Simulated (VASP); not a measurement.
# G0W0: assorted systems

PBE, GW, VASP 6.6.1. GW scheme: G0W0; Iterations: 1; Empty bands, in units of the plane waves under the response cutoff: 1. Cutoff, mesh and other numerical settings are chosen for each system.

| System | Space group | k mesh | Response cutoff (eV) | Quasiparticle gap on the mesh (eV) | Gap of the starting point on the mesh (eV) | Quasiparticle gap at the zone centre (eV) | Starting gap at the zone centre (eV) |
|---|---|---|---|---|---|---|---|
| CdF₂ | Fm-3m | 3 × 3 × 3 | 160 | 5.65 | 3.28 | 6.26 | 3.57 |
| BaF₂ | Fm-3m | 3 × 3 × 3 | 130 | 9.59 | 6.90 | 9.62 | 6.92 |
| Si | Fd-3m | 4 × 4 × 4 | 160 | 1.23 | 0.71 | 3.21 | 2.54 |
| Na₂S | Fm-3m | 3 × 3 × 3 | 130 | 4.27 | 2.47 | 4.27 | 2.47 |
| MoS₂ | R3m | 3 × 3 × 3 | 160 | 1.65 | 1.10 | 3.71 | 3.18 |
| SnS₂ | P-3m1 | 3 × 3 × 2 | 130 | 2.66 | 1.89 | 2.74 | 1.95 |
| PtS₂ | P-3m1 | 3 × 3 × 2 | 160 | 1.74 | 1.19 | 3.26 | 2.60 |
| NaCl | Pm-3m | 4 × 4 × 4 | 160 | 6.63 | 3.98 | 7.17 | 4.47 |
| KCl | Pm-3m | 4 × 4 × 4 | 130 | 7.38 | 4.79 | 7.62 | 5.00 |
| SnSe₂ | P-3m1 | 2 × 2 × 1 | 130 | 1.32 | 1.01 | 1.37 | 1.01 |

Over these 10 rows, gap of the starting point on the mesh rises as quasiparticle gap on the mesh rises (rank correlation 1.00).

Limits: The gaps are those between levels on the mesh, so band edges that lie off it aren't seen; spin-orbit coupling is left out, which matters most with heavy elements; not each row is the stable structure of its compound or element; with meshes this small the screening of crystals with small gaps comes out far too strong, so their corrections aren't converged.

## Input for KCl (Pm-3m)

INCAR.step1:
```
SYSTEM = KCl
PREC = Accurate
ENCUT = 300
ISMEAR = 0
SIGMA = 0.05
LASPH = .True.
LREAL = .False.
GGA = PE
ALGO = Normal
EDIFF = 1E-8
NELM = 150
LWAVE = .True.
LCHARG = .False.
KPAR = 4
```

INCAR.step2, as INCAR.step1 but for:
```
- ALGO = Normal
- NELM = 150
+ ALGO = Exact
+ NELM = 1
+ ISTART = 1
+ NBANDS = 196
+ LOPTICS = .True.
```

INCAR.step3:
```
SYSTEM = KCl
PREC = Accurate
ENCUT = 300
ISMEAR = 0
SIGMA = 0.05
LASPH = .True.
LREAL = .False.
GGA = PE
ALGO = EVGW0
NBANDS = 196
NBANDSGW = 12
ENCUTGW = 130
NOMEGA = 48
PRECFOCK = Fast
ISTART = 1
LWAVE = .False.
LCHARG = .False.
NELMGW = 1
KPAR = 4
```

KPOINTS:
```
k-points
0
Gamma
  4 4 4
```

POSCAR:
```
KCl
1.0
    3.8391960000      0.0000000000      0.0000000000
    0.0000000000      3.8391960000      0.0000000000
    0.0000000000      0.0000000000      3.8391960000
K Cl
1 1
Direct
    0.0000000000      0.0000000000      0.0000000000
    0.5000000000      0.5000000000      0.5000000000
```

Commands (each step's output is kept before the next begins):
```
cat potpaw_PBE.64/K_sv_GW/POTCAR potpaw_PBE.64/Cl_GW/POTCAR > POTCAR
cp INCAR.step1 INCAR
mpirun -np 4 vasp_std > vasp.out
cp INCAR.step2 INCAR
mpirun -np 4 vasp_std > vasp.out
cp INCAR.step3 INCAR
mpirun -np 4 vasp_std > vasp.out
```

Cost: 10 timed runs behind this (inputs of 2 to 3 atoms) needed 19 s to 3.7 min of wall time each (median 48 s), on 4 MPI ranks of various Intel Xeon processors. The hosts were shared with other jobs, which can slow a run.
